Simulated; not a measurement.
# Relaxing NaGa4

All numbers below come from DFT PBE, scalar-relativistic, plane waves, PAW. Cutoff 420 eV, Γ-centred k mesh, Gaussian smearing, no spin polarisation in the final step.

The start is a database structure of NaGa4, space group I4/mmm (No. 139).

```
CELL_PARAMETERS angstrom
-2.11150 2.11150 5.59500
2.11150 -2.11150 5.59500
2.11150 2.11150 -5.59500
ATOMIC_POSITIONS crystal
Na 0.00000 0.00000 0.00000
Ga 0.38100 0.38100 0.00000
Ga 0.61900 0.61900 0.00000
Ga 0.75000 0.25000 0.50000
Ga 0.25000 0.75000 0.50000
```

Steps on the 6×6×6 mesh (5 atoms). 4 of 4 steps are shown, and the free energy counts from the last. Trial steps that were taken back and renewals of the plane-wave basis can be among the rows.

```
step  ΔF (meV/atom) V (Å³/atom) P (GPa) largest force component (eV/Å)
   1           31.3        19.96     2.80                           1.237
   2            1.1        20.37     0.86                           0.086
   3            0.1        20.63     0.28                           0.004
   4            0.0        20.63     0.27                           0.004
```

A final relaxation ran on a 12×12×12 mesh. The relaxed crystal, I4/mmm (No. 139):

```cif
data_structure
_symmetry_space_group_name_H-M 'I4/mmm'
_symmetry_Int_Tables_number 139
_cell_length_a 4.2731
_cell_length_b 4.2731
_cell_length_c 11.3360
_cell_angle_alpha 90.000
_cell_angle_beta 90.000
_cell_angle_gamma 90.000
_cell_volume 206.99
loop_
_atom_site_label
_atom_site_type_symbol
_atom_site_symmetry_multiplicity
_atom_site_Wyckoff_symbol
_atom_site_fract_x
_atom_site_fract_y
_atom_site_fract_z
_atom_site_occupancy
Na1 Na 2 a 0.00000 0.00000 0.00000 1
Ga1 Ga 4 e 0.00000 0.00000 0.38929 1
Ga2 Ga 4 d 0.00000 0.50000 0.25000 1
```

```json
{"Volume per atom": "20.70 Å³", "Density": "4.84 g/cm³", "Energy over the elements": "-0.15 eV/atom", "Gap on the 12×12×12 mesh": "0 eV (a metal)"}
```

Energies over the elements count from the elements' standard structures at the same level, with no empirical corrections.

The final run used a 12×12×12 mesh on its 5-atom cell and 0.10 eV smearing. For metals, differences of a few meV/atom aren't resolved.

Symmetry constrained the relaxation, so the result can be a saddle point.

Cost: 3 runs of about 6.5 core-minutes in all, on Arm Neoverse N1 (shared hosts).